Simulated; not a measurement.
Set up this calculation, as the native input.

* Task: band structure
* Functional: LDA
* Potentials or basis: all-electron LAPW, scalar-relativistic
* Cutoff: 415 eV (chosen from the basis error)
* Basis error allowed: 0.002 eV/atom
* k mesh: 10 × 10 × 10
* Occupations: fermi-dirac, width 0.05 eV
* Spin: no spin polarisation

Crystal: TaCuN2.

```
Ta Cu N
1.0
     1.56800    0.90529    5.81267
    -1.56800    0.90529    5.81267
     0.00000   -1.81057    5.81267
Ta Cu N
1 1 2
Cartesian
  0.0000 0.0000 8.7190
  0.0000 0.0000 0.0000
  0.0000 0.0000 15.3629
  0.0000 0.0000 2.0751
```

The input as run:

input.yaml

```yaml
crystal:
  lattice:
    - [1.568, 0.9052852221, 5.8126666667]
    - [-1.568, 0.9052852221, 5.8126666667]
    - [0.0, -1.8105704442, 5.8126666667]
  atoms:
    - { symbol: Ta, position: [0.5, 0.5, 0.5] }
    - { symbol: Cu, position: [0.0, 0.0, 0.0] }
    - { symbol: "N", position: [0.881, 0.881, 0.881] }
    - { symbol: "N", position: [0.119, 0.119, 0.119] }
kpoints:
  mp_grid: { grid: [10, 10, 10] }
  band_path:
    path:
      - [0.0, 0.0, 0.0]
      - [0.5, 0.0, 0.0]
      - [0.5, 0.1828373646, -0.1828373646]
    npoints: 8
scf:
  occupations: { method: fermi_dirac, width: 0.05 }
hamiltonian:
  xc: lda
  pseudopotentials: { kind: all_electron, lapw: { basis_error: 0.002 } }
output:
  forces: true
  stress: true
  eigenvalues: true
```

Potentials or basis: all-electron LAPW, scalar-relativistic.

Run with:

```sh
$ dft run input.yaml --threads 2 --pin off --max-ram 8192MiB --backend cpu --events-out ev --progress --plain --runs-dir out
```

Results of the run:

- Pressure: 12.3 GPa
- Largest force: 6.284 eV/Å
- Band gap on the k mesh: 0.92 eV, indirect (least direct gap 1.37 eV)
- Band gap along the path: 1.29 eV, indirect (least direct gap 1.37 eV)

Caveat: spin-orbit coupling is left out, which moves the levels of the heavy elements; forces of over 1 eV/Å show positions far from the minimum, so gaps and moduli don't describe the material at rest.

Wall time 71 s on 2 threads of Arm Neoverse V2 (shared host), peak memory 1.2 GiB.
